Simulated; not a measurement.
**Energy landscape near a SnS structure**

Computed with DFT PBEsol, scalar-relativistic, plane waves, PAW.

Cutoff 420 eV; k points 8×8×8 on the computed 2-atom cell (Γ-centred); Gaussian smearing, width 0.02 eV; no spin polarisation.

Reference cell:

```yaml
crystal:
  lattice:
    - [0.00000, 2.90000, 2.90000]
    - [2.90000, 0.00000, 2.90000]
    - [2.90000, 2.90000, 0.00000]
  atoms:
    - { symbol: Sn, position: [0.50000, 0.50000, 0.50000] }
    - { symbol: S, position: [0.00000, 0.00000, 0.00000] }
```

Each variant moves atoms of this cell by the vectors given, if any (Å), and then applies a symmetric strain (tensor components, Cartesian axes). The reference cell isn't relaxed at this level. Energies are per atom at zero smearing, counted from the lowest variant. Pressure is positive in compression.

1. strain (xx yy zz yz xz xy, %) 0.54 1.06 0.07 -0.34 -0.29 0.30; moves: Sn1 (0.058, 0.013, -0.007); S2 (-0.058, -0.013, 0.007)
2. no strain; moves: S2 (0.000, 0.225, 0.000)
3. strain (xx yy zz yz xz xy, %) -0.07 -0.07 -0.07 0.00 0.00 0.00
4. strain (xx yy zz yz xz xy, %) 0.08 0.08 0.08 0.00 0.00 0.00
5. no strain; moves: S2 (-0.147, -0.095, -0.142)

(1) Order the variants by energy, lowest first.

(2) Order them by pressure, highest first.

## Answers

(1) 3 (0.0 meV/atom), 4 (1.3 meV/atom), 5 (3.3 meV/atom), 2 (4.2 meV/atom), 1 (6.3 meV/atom). Neighbours within 1 meV/atom are level.

(2) 2 (-0.93 GPa), 5 (-0.98 GPa), 3 (-1.70 GPa), 4 (-1.94 GPa), 1 (-2.43 GPa).

This rock-salt form isn't the usual stable structure of the compound.

Timing: 5 timed runs behind this (PBEsol single point; inputs of 2 atoms) needed 1.7 to 21 s of wall time each (median 5.2 s), on one thread (processor not recorded). Launch command: `dft run input.yaml --threads 1 --pin off --max-ram 1331MiB --backend cpu --events-out ev --progress --plain --runs-dir out`. The program was a development build.
